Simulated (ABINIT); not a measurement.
# CuAu (P4/mmm) in ABINIT: further runs

The runs below take CuAu through positron lifetime, phonons, with LDA, PBEsol.

Program: ABINIT 10.8.3 (patched build). These are calculated values, not measurements. Logs are shortened: lines on timing, memory, paths and dates and some standing lists are left out, and cuts for length are marked. The log counts tension as positive stress, the text compression.

**1. Starting point**

Symmetry: P4/mmm, No. 123, tetragonal system. Conventional cell: a = 2.811 Å, b = 2.811 Å, c = 3.685 Å, α = 90.00°, β = 90.00°, γ = 90.00°. Au (site symmetry 4/mmm) is surrounded by 8 Cu at 2.71 Å and 4 Au at 2.81 Å. Cu (site symmetry 4/mmm) has 8 Au at 2.71 Å and 4 Cu at 2.81 Å as nearest neighbours.

**2. Positron lifetime, LDA**

Contents of run.abi:

```
ndtset 2

pp_dirpath "./"
pseudos "Au.LDA_PW-JTH.xml, Cu.LDA_PW-JTH.xml"

acell 5.3115466753 5.3115466753 6.9636407692
rprim
     1.0000000000     0.0000000000     0.0000000000
     0.0000000000     1.0000000000     0.0000000000
     0.0000000000     0.0000000000     1.0000000000
ntypat 2
znucl 79 29
natom 2
typat 1 2
xred
            0.0            0.0            0.0
            1/2            1/2            1/2

ecut 598.650497 eV
pawecutdg 44.0

ixc 7

nstep 80

iomode 3
prteig 0
prtebands 0
prtwf 0

kptopt1 1
ngkpt1 6 6 5
nshiftk1 1
shiftk1 0.0 0.0 0.0
nband1 19
occopt1 3
tsmear1 0.136 eV
tolvrs1 1.0e-10
prtden1 1

positron2 1
ixcpositron2 11
getden2 1
kptopt2 0
nkpt2 1
kpt2 0.0 0.0 0.0
nband2 1
occopt2 2
occ2 1.0
posocc2 1.0
toldfe2 1.0e-7
nline2 10
nnsclo2 2
optforces2 0
optstress2 0
prtden2 0
```

Potentials or basis: JTH PAW LDA v2.0.

On the command line:

```console
$ abinit run.abi > log 2>&1
```

run.abo:

```text
.Version 10.8.3 of ABINIT
 DATASET    1 : space group P4/m m m (#123); Bravais tP (primitive tetrag.)
================================================================================
 Values of the parameters that define the memory need for DATASET  1.
     intxc =       0    ionmov =       0      iscf =      17    lmnmax =      18
     lnmax =       6     mgfft =      30  mpssoang =       3    mqgrid =    3001
     natom =       2  nloc_mem =       2    nspden =       1   nspinor =       1
    nsppol =       1      nsym =      16    n1xccc =       1    ntypat =       2
    occopt =       3   xclevel =       1
       mpw =         977          nfft =       17280          nkpt =          30
 PAW method is used; the additional fine FFT grid is defined by:
   mgfftf=        45    nfftf =     46080
================================================================================
================================================================================

 DATASET    2 : space group P4/m m m (#123); Bravais tP (primitive tetrag.)
================================================================================
 Values of the parameters that define the memory need for DATASET  2.
     intxc =       0    ionmov =       0      iscf =      17    lmnmax =      18
     lnmax =       6     mgfft =      30  mpssoang =       3    mqgrid =    3001
     natom =       2  nloc_mem =       2    nspden =       1   nspinor =       1
    nsppol =       1      nsym =      16    n1xccc =       1    ntypat =       2
    occopt =       2   xclevel =       1
       mpw =         496          nfft =       17280          nkpt =           1
 PAW method is used; the additional fine FFT grid is defined by:
   mgfftf=        45    nfftf =     46080
================================================================================
================================================================================

--------------------------------------------------------------------------------
------------- Echo of variables that govern the present computation ------------
--------------------------------------------------------------------------------
 -outvars: echo values of preprocessed input variables --------
            acell      5.3115466753E+00  5.3115466753E+00  6.9636407692E+00 Bohr
              amu      1.96966540E+02  6.35460000E+01
             ecut      2.20000000E+01 Hartree
           getden1          0
           getden2          1
              ixc           7
      ixcpositron1          1
      ixcpositron2         11
           jdtset        1    2
           kptopt1          1
           kptopt2          0
         kptrlatt        6    0    0      0    6    0      0    0    5
          kptrlen1     3.18692801E+01
          kptrlen2     3.00000000E+01
            natom           2
            nband1         19
            nband2          1
           ndtset           2
            ngfft          24      24      30
          ngfftdg          32      32      45
             nkpt1         30
[... 375 lines left out ...]
 Annihilation rate                         (ns-1) =  8.87705029E+00
 Annihilation rate with IPM for core elec. (ns-1) =  8.79261501E+00

 Annihilation rate core/valence decomposition:
   Core    contribution to ann.rate          (ns-1) =  7.33926258E-01
   Valence contribution to ann.rate          (ns-1) =  8.14312403E+00
   Core    contribution to ann.rate with IPM (ns-1) =  6.08532433E-01
   Valence contribution to ann.rate with IPM (ns-1) =  8.18408258E+00

 Annihilation rate PAW decomposition:
   Plane-wave contribution to ann.rate          (ns-1) =  7.82779374E+00
   Plane-wave valence contribution to ann.rate  (ns-1) =  7.72528709E+00
   On-site core contribution to ann.rate        (ns-1) =  6.31419612E-01
   On-site valence contribution to ann.rate     (ns-1) =  4.17836937E-01
   Plane-wave contribution to ann.rate with IPM (ns-1) =  7.79123280E+00
   Plane-wave core contrb. to ann.rate with IPM (ns-1) =  3.68199993E-02

      (*) IPM=Independent particle Model

================================================================================

 ----iterations are completed or convergence reached----

 Mean square residual over all n,k,spin=   39.423E-10; max=  39.423E-10
 reduced coordinates (array xred) for    2 atoms
       0.000000000000      0.000000000000      0.000000000000
       0.500000000000      0.500000000000      0.500000000000
 rms dE/dt=  0.0000E+00; max dE/dt=  0.0000E+00; dE/dt below (all hartree)
    1       0.000000000000      0.000000000000      0.000000000000
    2       0.000000000000      0.000000000000      0.000000000000

 cartesian coordinates (angstrom) at end:
    1      0.00000000000000     0.00000000000000     0.00000000000000
    2      1.40537472665476     1.40537472665476     1.84249999873787
 length scales=  5.311546675300  5.311546675300  6.963640769200 bohr
              =  2.810749453310  2.810749453310  3.684999997476 angstroms
 Fermi (or HOMO) energy (hartree) =  -0.37193   Average Vxc (hartree)=  -0.35815
 Eigenvalues (hartree) for nkpt=   1  k points:
 kpt#   1, nband=  1, wtk=  1.00000, kpt=  0.0000  0.0000  0.0000 (reduced coord)
  -0.37193

--- !EnergyTerms
iteration_state     : {dtset: 2, }
comment             : Components of total free energy in Hartree
kinetic             :  1.52040948971906E-01
local_psp           : -4.30950363353418E-01
PAW spherical_terms :  6.38736495265817E-02
positronic          : -2.15035764854923E-01
electronic          : -2.32431755320504E+02
electron_positron_interaction: -1.56924588750593E-01
total_energy        : -2.32803715674109E+02
total_energy_eV     : -6.33491182670772E+03
...

--- !EnergyTermsDC
iteration_state     : {dtset: 2, }
comment             : '"Double-counting" decomposition of free energy'
band_energy         : -3.71928210063598E-01
PAW spherical_terms :  0.00000000000000E+00
electron_positron_dc:  1.56924588750609E-01
positronic          : -2.15003621313008E-01
electronic          : -2.32431755320504E+02
electron_positron_interaction: -1.56924588750593E-01
total_energy_dc     : -2.32803683530567E+02
total_energy_dc_eV  : -6.33491095203739E+03
...

== END DATASET(S) ==============================================================
================================================================================

 -outvars: echo values of variables after computation  --------
            acell      5.3115466753E+00  5.3115466753E+00  6.9636407692E+00 Bohr
           etotal1    -2.3243175532E+02
           etotal2    -2.3280368353E+02
            fcart1    -0.0000000000E+00 -0.0000000000E+00 -0.0000000000E+00
                      -0.0000000000E+00 -0.0000000000E+00 -0.0000000000E+00
            fcart2     9.9999999999E+99  9.9999999999E+99  9.9999999999E+99
                       9.9999999999E+99  9.9999999999E+99  9.9999999999E+99
           strten1     2.9890477859E-04  2.9890477859E-04  3.4964703005E-04
                       0.0000000000E+00  0.0000000000E+00  0.0000000000E+00
           strten2     9.9999999999E+99  9.9999999999E+99  9.9999999999E+99
                       9.9999999999E+99  9.9999999999E+99  9.9999999999E+99
           xangst      0.0000000000E+00  0.0000000000E+00  0.0000000000E+00
                       1.4053747267E+00  1.4053747267E+00  1.8424999987E+00
             xred      0.0000000000E+00  0.0000000000E+00  0.0000000000E+00
                       5.0000000000E-01  5.0000000000E-01  5.0000000000E-01
 Calculation completed.
```

Run time: 14 s. Hardware: 1 thread of AMD EPYC 9R45 (Zen 5), shared host; peak memory 0.1 GiB.

What came out:

```yaml
Free_energy: -6324.7903 eV
Band_gap_on_the_k_mesh: none (metal or under the smearing width)
Positron_lifetime_core_in_the_independent-particle_model: 114 ps
Positron_lifetime: 113 ps
```

Caveat: the k mesh is coarse (spacing up to 0.37 Å⁻¹), so the values aren't converged; the cutoff is too short for stress, so the log's stress isn't used; the PAW basis is incomplete for the positron.

**3. Phonons, PBEsol (cell relaxed at zero pressure by an earlier run)**

Contents of run.abi:

```
ndtset 2

pp_dirpath "./"
pseudos "Au.GGA_PBE-dft.xml, Cu.GGA_PBE-dft.xml"

acell 5.3174754355 5.3174754355 6.7722351533
rprim
     1.0000000000     0.0000000000     0.0000000000
     0.0000000000     1.0000000000     0.0000000000
     0.0000000000     0.0000000000     1.0000000000
ntypat 2
znucl 79 29
natom 2
typat 1 2
chkprim 0
chksymtnons 0
tolsym 1.0e-6
xred
            0.0            0.0            0.0
            1/2            1/2            1/2

ecut 15.4
pawecutdg 30.8
pawxcdev 0
ecutsm 0.5

ngkpt 12 12 8
nshiftk 1
shiftk 0.0 0.0 0.0

ixc -116133

nband 27
occopt 3
tsmear 0.00499791

nstep 80

prteig 0
prtebands 0
prtwf 0
prtden 0
prtpot 0

kptopt1 1
tolvrs1 1.0e-11
prtwf1 1
tolwfr1 1.0e-14
nbdbuf1 4
nline1 6

rfphon2 1
rfatpol2 1 2
rfdir2 1 1 1
getwfk2 1
kptopt2 2
nqpt2 1
qpt2 0.0 0.0 0.0
tolvrs2 1.0e-9
```

Contents of mrgddb.in:

```
merged_DDB
CuAu
2
runo_DS1_DDB
runo_DS2_DDB
```

Contents of anaddb.abi:

```
ddb_filepath "merged_DDB"
output_file "anaddb.abo"
outdata_prefix "ana"
asr 1
chneut 0
dipdip 0
dieflag 0
enunit 0
eivec 1
nph1l 1
qph1l 0.0 0.0 0.0 1.0
```

Potentials or basis: unnamed-code PAW PBE default generated set, frozen core.

On the command line:

```console
$ abinit run.abi > log 2>&1
$ mrgddb < mrgddb.in > mrgddb.log 2>&1
$ anaddb anaddb.abi > anaddb.log 2>&1
```

run.abo:

```text
[... set-up lines left out ...]
 ETOT  1  -334.12479234649    -3.341E+02 1.337E+01 2.393E+01
 ETOT  2  -335.68486945767    -1.560E+00 2.614E-03 2.855E+01
 ETOT  3  -335.62561678135     5.925E-02 3.819E-02 4.276E+00
 ETOT  4  -335.61755677450     8.060E-03 5.816E-03 2.699E-01
 ETOT  5  -335.61789140660    -3.346E-04 4.156E-05 1.291E-02
 ETOT  6  -335.61795737411    -6.597E-05 2.666E-05 4.520E-02
 ETOT  7  -335.61787127010     8.610E-05 2.738E-05 2.091E-04
 ETOT  8  -335.61787369325    -2.423E-06 1.714E-07 6.852E-04
 ETOT  9  -335.61787281365     8.796E-07 2.941E-07 4.425E-06
 ETOT 10  -335.61787281157     2.076E-09 1.212E-08 1.997E-06
 ETOT 11  -335.61787280905     2.524E-09 1.429E-09 3.770E-07
 ETOT 12  -335.61787280913    -7.583E-11 1.001E-10 3.480E-07
 ETOT 13  -335.61787280832     8.098E-10 4.156E-10 2.217E-08
 ETOT 14  -335.61787280830     1.114E-11 6.307E-12 4.012E-10
 ETOT 15  -335.61787280831    -3.524E-12 7.450E-13 2.834E-09
 ETOT 16  -335.61787280830     4.377E-12 1.988E-12 4.167E-11
 ETOT 17  -335.61787280830    -2.842E-13 9.994E-15 4.288E-12

 At SCF step   17  max residual=  9.99E-15 < tolwfr=  1.00E-14 AND nres2   =  4.29E-12 < tolvrs=  1.00E-11 =>converged.

 Cartesian components of stress tensor (hartree/bohr^3)
  sigma(1 1)= -2.22033644E-05  sigma(3 2)=  0.00000000E+00
  sigma(2 2)= -2.22033644E-05  sigma(3 1)=  0.00000000E+00
  sigma(3 3)= -7.45758460E-06  sigma(2 1)=  0.00000000E+00

--- !ResultsGS
iteration_state: {dtset: 1, }
comment   : Summary of ground state results
lattice_vectors:
- [  5.3174754,   0.0000000,   0.0000000, ]
- [  0.0000000,   5.3174754,   0.0000000, ]
- [  0.0000000,   0.0000000,   6.7722352, ]
lattice_lengths: [   5.31748,    5.31748,    6.77224, ]
lattice_angles: [ 90.000,  90.000,  90.000, ] # degrees, (23, 13, 12)
lattice_volume:   1.9148864E+02
convergence: {deltae: -2.842E-13, res2:  4.288E-12, residm:  9.994E-15, diffor: null, }
etotal    :  -3.35617873E+02
entropy   :   0.00000000E+00
fermie    :   3.28394178E-01
cartesian_stress_tensor: # hartree/bohr^3
- [ -2.22033644E-05,   0.00000000E+00,   0.00000000E+00, ]
- [  0.00000000E+00,  -2.22033644E-05,   0.00000000E+00, ]
- [  0.00000000E+00,   0.00000000E+00,  -7.45758460E-06, ]
pressure_GPa:   5.0863E-01
xred      :
- [  0.0000E+00,   0.0000E+00,   0.0000E+00, Au]
- [  5.0000E-01,   5.0000E-01,   5.0000E-01, Cu]
cartesian_forces: # hartree/bohr
- [ -0.00000000E+00,  -0.00000000E+00,  -0.00000000E+00, ]
- [ -0.00000000E+00,  -0.00000000E+00,  -0.00000000E+00, ]
force_length_stats: {min:   0.00000000E+00, max:   0.00000000E+00, mean:   0.00000000E+00, }
[... 128 lines left out ...]
--------------------------------------------------------------------------------

 ==>  initialize data related to q vector <==

 The list of irreducible perturbations for this q vector is:
    1)    idir= 1    ipert=   1
    2)    idir= 3    ipert=   1
    3)    idir= 1    ipert=   2
    4)    idir= 3    ipert=   2

================================================================================

 The perturbation idir=   2  ipert=   1 is
 symmetric of a previously calculated perturbation.
 So, its SCF calculation is not needed.

 The perturbation idir=   2  ipert=   2 is
 symmetric of a previously calculated perturbation.
 So, its SCF calculation is not needed.

--------------------------------------------------------------------------------
 Perturbation wavevector (in red.coord.)   0.000000  0.000000  0.000000
 Perturbation : displacement of atom   1   along direction   1
 Found     4 symmetries that leave the perturbation invariant.
 symkpt : the number of k-points, thanks to the symmetries,
 is reduced to   245 .
[... 188 lines left out ...]
 2DEtotal=    0.4921708574E+01 Ha. Also 2DEtotal=    0.133926512987E+03 eV
    (2DErelax=    3.8893652720E+03 Ha. 2DEnonrelax=   -3.8844435634E+03 Ha)
    (  non-var. 2DEtotal :    4.9215576527E+00 Ha)

================================================================================

 ---- first-order wavefunction calculations are completed ----

 ==> Compute Derivative Database <==

  Dynamical matrix, in cartesian coordinates,
   if specified in the inputs, asr has been imposed
     j1       j2             matrix element
  dir pert dir pert     real part    imaginary part

   1    1   1    1         0.0416722859         0.0000000000
   1    1   1    2        -0.0416722859         0.0000000000

   2    1   2    1         0.0416722859         0.0000000000
   2    1   2    2        -0.0416722859         0.0000000000
[... 10 lines left out ...]
   3    2   3    1        -0.0767409819         0.0000000000
   3    2   3    2         0.0767409819         0.0000000000

  Phonon wavevector (reduced coordinates) :  0.00000  0.00000  0.00000
 Phonon energies in Hartree :
   0.000000E+00  0.000000E+00  0.000000E+00  6.897927E-04  6.897927E-04
   9.360684E-04
 Phonon frequencies in cm-1    :
   0.000000E+00  0.000000E+00  0.000000E+00  1.513920E+02  1.513920E+02
   2.054433E+02

== END DATASET(S) ==============================================================
================================================================================

 -outvars: echo values of variables after computation  --------
            acell      5.3174754355E+00  5.3174754355E+00  6.7722351533E+00 Bohr
           etotal1    -3.3561787281E+02
           etotal2     4.9217085736E+00
            fcart1    -0.0000000000E+00 -0.0000000000E+00 -0.0000000000E+00
                      -0.0000000000E+00 -0.0000000000E+00 -0.0000000000E+00
            fcart2     0.0000000000E+00  0.0000000000E+00  0.0000000000E+00
                       0.0000000000E+00  0.0000000000E+00  0.0000000000E+00
           strten1    -2.2203364412E-05 -2.2203364412E-05 -7.4575845974E-06
                       0.0000000000E+00  0.0000000000E+00  0.0000000000E+00
           strten2     0.0000000000E+00  0.0000000000E+00  0.0000000000E+00
                       0.0000000000E+00  0.0000000000E+00  0.0000000000E+00
           xangst      0.0000000000E+00  0.0000000000E+00  0.0000000000E+00
                       1.4069434090E+00  1.4069434090E+00  1.7918562538E+00
             xred      0.0000000000E+00  0.0000000000E+00  0.0000000000E+00
                       5.0000000000E-01  5.0000000000E-01  5.0000000000E-01
 Calculation completed.
```

Wall time 25 min (1 thread of Intel Xeon Platinum 8259CL at 2.50GHz (Skylake/Cascade Lake), shared host); peak memory 1 GiB.

Results:

| Quantity | Value |
| --- | --- |
| Free energy | -9132.6276 eV |
| Pressure | 0.5 GPa |
| Band gap on the k mesh | none (metal or under the smearing width) |
| Highest phonon frequency at Γ | 205 cm⁻¹ |

Phonon frequencies in cm⁻¹ (negative: imaginary):
```
              q point        frequencies
(0.000, 0.000, 0.000)  0 0 0 151 151 205
```

Caveat: the PAW data sets were made with another functional, which shifts forces and pressure a little; the atomic spheres overlap. The run has no spin-orbit coupling, so splittings on Au are missing.

(Part 1 of 2 ends here.)
